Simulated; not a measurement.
# Hf2S: a vibration from a frozen displacement

Computed with DFT PBEsol, scalar-relativistic, plane waves, PAW. Cutoff 420 eV, Γ-centred 18×18×4 k-points, Gaussian smearing of 0.15 eV. Spin–orbit coupling is left out, which matters for the heavy elements here. No spin polarisation. Energies are free energies at this smearing, counted from the undisturbed cell; pressure is positive in compression.

The undisturbed cell (relaxed at this level; it needn't be the usual structure):

```xyz
6
Lattice="3.3465 0.0000 0.0000 -1.6733 2.8982 0.0000 0.0000 0.0000 11.6642" Properties=species:S:1:pos:R:3 pbc="T T T"
Hf    1.6733    0.9661   10.4817
Hf    0.0000    1.9321    4.6496
Hf    1.6733    0.9661    7.0147
Hf    0.0000    1.9321    1.1825
S     0.0000    0.0000    8.7482
S     0.0000    0.0000    2.9161
```

Every S atom is moved by x along the Cartesian unit vector (-0.500, -0.866, 0.000); the cell and all other atoms stay fixed. The cell's volume is 113.13 Å³; the moved atoms weigh 64.120 u together and the others 713.960 u.

| x (Å) | ΔE (meV/cell) | total force on the moved atoms along the move (eV/Å) | pressure (GPa) |
| --- | --- | --- | --- |
| -0.1000 | 81.14 | 1.6219 | 0.2933 |
| -0.0500 | 20.30 | 0.8116 | 0.0797 |
| 0.0000 | 0.00 | 0.0000 | 0.0084 |
| 0.0750 | 45.66 | -1.2170 | 0.1688 |

What frequency belongs to this motion?

The force constant is k = −dF/dx = 16.230 eV/Å², from the parabola through x = -0.0500, 0 and 0.0750. In every cell the moved atoms swing against the rest, so the mass is μ = m₁m₂/(m₁ + m₂) = 58.836 u, and ν̃ = 521.5 cm⁻¹ × √(|k|/μ) = 274 cm⁻¹. To first order in x, and within 1 %, the force on every atom lies along the move and, within each of the two groups, in proportion to the atom's mass, so this is itself a mode at the zone centre of this cell.

How far does the harmonic law reach?

At x = -0.100 Å, kx²/2 = 81.15 meV against the computed 81.14 meV (-0.0 %): the well is still close to harmonic there.

In a metal these slopes depend on the k mesh and the smearing.

Cost: 4 runs of about 21 core-minutes in all, on Arm Neoverse N1 (shared hosts).

The 274 cm⁻¹ mode is a rigid in-plane motion of the sulfur sheets against the hafnium sublattice. Because all Hf atoms move together, the metal–metal contacts between neighbouring Hf sheets keep their lengths, so the restoring force mainly probes the polar-covalent Hf–S bonds within each S-centred trigonal prism. The light sulfur carries most of the motion.

The nearly perfect parabola has a symmetry reason: a mirror plane perpendicular to the move makes x and -x equivalent, which removes the cubic term and leaves quartic anharmonicity as the first correction. The pressure rises almost quadratically with displacement, so the mode should soften as the cell expands, the usual sign for a bond-stretching vibration.

The two sulfur sheets move in phase, which makes the mode odd under inversion and therefore infrared-active but Raman-silent; in a metal, free carriers should screen its long-range field and suppress LO–TO splitting. The positive curvature establishes stability only along this coordinate, not against interlayer shear or zone-boundary distortions.
